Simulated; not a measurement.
# Cu2O: the cost of one run

Computed with an electronic-structure code (DFT PBE+U, scalar-relativistic, plane waves, PAW, unless a step's input says otherwise).

The COD entry's cell or inner coordinates are ideal or old and differ from later refinements, so a difference from it is no clean test against experiment.

17 further runs of the same task are left out: 17 set aside as unsound or not needed. Runs told in other sessions of the task aren't counted.

## 1. The starting structure

It takes space group Pn-3m (No. 224, cubic). Conventional cell: a = 4.332 Å, b = 4.332 Å, c = 4.332 Å, α = 90.00°, β = 90.00°, γ = 90.00°. Cu (site symmetry -3m) has 2 O at 1.88 Å in its first shell of neighbours. O (site symmetry -43m) has 4 Cu at 1.88 Å in its first shell of neighbours.

Coordinates:

```cif
data_structure
_symmetry_space_group_name_H-M 'Pn-3m:1'
_symmetry_Int_Tables_number 224
_cell_length_a 4.3321
_cell_length_b 4.3321
_cell_length_c 4.3321
_cell_angle_alpha 90.000
_cell_angle_beta 90.000
_cell_angle_gamma 90.000
_cell_volume 81.30
loop_
_atom_site_label
_atom_site_type_symbol
_atom_site_symmetry_multiplicity
_atom_site_Wyckoff_symbol
_atom_site_fract_x
_atom_site_fract_y
_atom_site_fract_z
_atom_site_occupancy
Cu1 Cu 4 b 0.25000 0.25000 0.25000 1
O1 O 2 a 0.00000 0.00000 0.00000 1
```

This cell was relaxed beforehand with the same method: volume 13.55 Å³/atom, gap on the mesh 0.68 eV.

## 2. What is varied

The energy is mapped over volume and the cell's shape.

- volume per atom: 7 values from 11.38 to 15.72 Å³
- c/a of the conventional cell: 7 values from 0.834 to 1.200

Nothing else is relaxed (symmetry fixes all fractional coordinates). Energies count from the relaxed crystal. Points are written as (first, second).

## 3. Grid point (11.38 Å³, 1.200)

input.yaml reads:

```yaml
crystal:
  lattice:
    - [3.8469020184, 0.0, 0.0]
    - [0.0, 3.8469020184, 0.0]
    - [0.0, 0.0, 4.6147436613]
  atoms:
    - { symbol: Cu, position: [0.25, 0.25, 0.25] }
    - { symbol: Cu, position: [0.25, 0.75, 0.75] }
    - { symbol: Cu, position: [0.75, 0.75, 0.25] }
    - { symbol: Cu, position: [0.75, 0.25, 0.75] }
    - { symbol: O, position: [0.0, 0.0, 0.0] }
    - { symbol: O, position: [0.5, 0.5, 0.5] }
basis:
  ecutwfc: 520.0
kpoints:
  mp_grid: { grid: [8, 8, 8] }
hamiltonian:
  xc: pbe
  pseudopotentials: { kind: paw, paw: { folder: soft_1 } }
  hubbard: { sites: [{ species: Cu, l: d, u_eff: 4.0 }] }
scf:
  occupations: { method: gaussian, width: 0.05 }
output:
  forces: true
  stress: true
  eigenvalues: true
```

Started as:

```
$ dft run input.yaml --threads 2 --pin off --max-ram 4096MiB --backend cpu --events-out ev --progress --plain --runs-dir out
```

Q: Estimate wall time and peak memory on 2 threads of Arm Neoverse N1, shared host.

About 29 s, with a peak of 0.71 GiB.
